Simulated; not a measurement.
**TlBr: pressure up to the limit of the methods**

One table from this session's results is given with a row withheld; the runs are named, their logs left out.

Computed with an electronic-structure code (DFT r²SCAN, with the methods named in each step, unless a step's input says otherwise).

## Starting point

Symmetry: Pm-3m, No. 221, cubic system. The conventional cell has a = 3.980 Å, b = 3.980 Å, c = 3.980 Å, α = 90.00°, β = 90.00°, γ = 90.00°. Tl (site symmetry m-3m) has 8 Br at 3.45 Å as nearest neighbours. Br (site symmetry m-3m) is surrounded by 8 Tl at 3.45 Å.

Structure file:

```cif
data_structure
_symmetry_space_group_name_H-M 'P 1'
_symmetry_Int_Tables_number 1
_cell_length_a 3.9800
_cell_length_b 3.9800
_cell_length_c 3.9800
_cell_angle_alpha 90.000
_cell_angle_beta 90.000
_cell_angle_gamma 90.000
_cell_volume 63.04
loop_
_atom_site_label
_atom_site_type_symbol
_atom_site_fract_x
_atom_site_fract_y
_atom_site_fract_z
_atom_site_occupancy
Tl1 Tl 0.00000 0.00000 0.00000 1
Br1 Br 0.50000 0.50000 0.50000 1
```

Whether this phase is the stable one at these pressures isn't tested.

Atoms are numbered in the order of the input: Tl1, Br2.

The first run:

input.yaml

```yaml
crystal:
  lattice:
    - [3.98, 0.0, 0.0]
    - [0.0, 3.98, 0.0]
    - [0.0, 0.0, 3.98]
  atoms:
    - { symbol: Tl, position: [0.0, 0.0, 0.0] }
    - { symbol: Br, position: [0.5, 0.5, 0.5] }
kpoints:
  mp_grid: { grid: [7, 7, 7] }
  band_path:
    path:
      - [0.0, 0.0, 0.0]
      - [0.0, 0.5, 0.0]
      - [0.5, 0.5, 0.0]
      - [0.0, 0.0, 0.0]
      - [0.5, 0.5, 0.5]
      - [0.0, 0.5, 0.0]
      - [0.5, 0.5, 0.5]
      - [0.5, 0.5, 0.0]
    npoints: 14
scf:
  occupations: { method: fermi_dirac, width: 0.03 }
hamiltonian:
  xc: r2scan
  pseudopotentials: { kind: all_electron, lapw: { basis_error: 0.001 } }
output:
  forces: true
  stress: true
  eigenvalues: true
  populations: true
```

The run is started by

```bash
dft run input.yaml --threads 1 --pin off --max-ram 2048MiB --backend cpu --events-out ev --progress --plain --runs-dir out
```

Steps of the session up to this table: The reference volume, LAPW; Volume scaled by 1, crystal datasets; Volume scaled by 0.65, LAPW; Volume scaled by 0.55, LAPW; Volume scaled by 0.5, LAPW; Volume scaled by 0.5, crystal datasets.

One of the session's tables, all rows but one given; the rest of the session is left out.

| method | volume over the first | volume (Å³/atom) | pressure (GPa) |
| --- | --- | --- | --- |
| LAPW | 1 | 31.522 | 0.32 |
| LAPW | 0.65 | 20.490 | 32.99 |
| LAPW | 0.55 | 17.337 | 65.74 |
| LAPW | 0.5 | 15.761 | 96.06 |
| PAW | 1 | 31.522 | 0.32 |
| PAW | 0.65 | 20.490 | 33.02 |
| PAW | 0.55 | 17.337 | 65.70 |
| PAW | 0.5 | ? | ? |
| crystal datasets | 1 | 31.522 | 0.32 |
| crystal datasets | 0.5 | 15.761 | 96.06 |

Q: Estimate the row for PAW, 0.5 from the others.

The run gave: volume (Å³/atom): 15.761; pressure (GPa): 96.25.

Caveats from the session: Rows by PAW come from runs of the same series that aren't printed here. Warnings in the runs' records: gradients without spin orbit, crystal datasets made.

Timing: 10 timed runs behind this (inputs of 2 atoms) took 3.4 to 10 s of wall time each (median 5.8 s), on one thread of Intel Xeon Platinum 8559C (Emerald Rapids). The hosts were shared, and the program was a development build.
